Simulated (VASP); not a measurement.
## YCu under changes of volume

One of the cells (21.091 Å³/atom); the others are scaled copies at fixed shape and fractional positions:

```
CELL_PARAMETERS angstrom
3.48102 0.00000 0.00000
0.00000 3.48102 0.00000
0.00000 0.00000 3.48102
ATOMIC_POSITIONS crystal
Y 0.00000 0.00000 0.00000
Cu 0.50000 0.50000 0.50000
```

The cell comes from a database or a generator and needn't be the stable form of this composition.

- Program: VASP 6.6.1
- Functional: PBE
- Potentials or basis: VASP PAW PBE potentials, release 64 (Y_sv, Cu)
- Cutoff: 520 eV
- k mesh: 8 × 8 × 8
- Occupations: fermi-dirac, width 0.05 eV
- Spin: no spin polarisation

```tsv
volume (Å³/atom)	energy over the lowest point (meV/atom)	pressure (GPa)
19.436	?	?
19.850	17.46	4.8
20.264	7.54	3.0
21.091	0.00	0.0
21.504	1.64	-1.3
21.918	6.42	-2.4
```

**Question.** What does the run at 19.436 Å³/atom give?

**Answer.** Energy over the lowest point 32.07 meV/atom; pressure 6.7 GPa.

Worked out: A Birch-Murnaghan fit of order 3 (a polynomial in V^(-2/3)) to the other rows has its minimum at 21.10 Å³/atom with B0 = V·E''(V) = 69 GPa and B' = 4.0. It gives 32.06 meV/atom at 19.436 Å³/atom, against the run's 32.07, and -dE/dV = 6.6 GPa, against 6.7.

Energies are extrapolated to zero smearing.

Time and hardware: 6 timed runs behind this (PBE equation of state; inputs of 2 atoms) took 30 to 45 s of wall time each (median 39 s), on one MPI rank of Intel Xeon Platinum 8488C (Sapphire Rapids). Launch command: `mpirun -np 1 vasp_std > vasp.out`. The hosts were shared, so the times are rough.
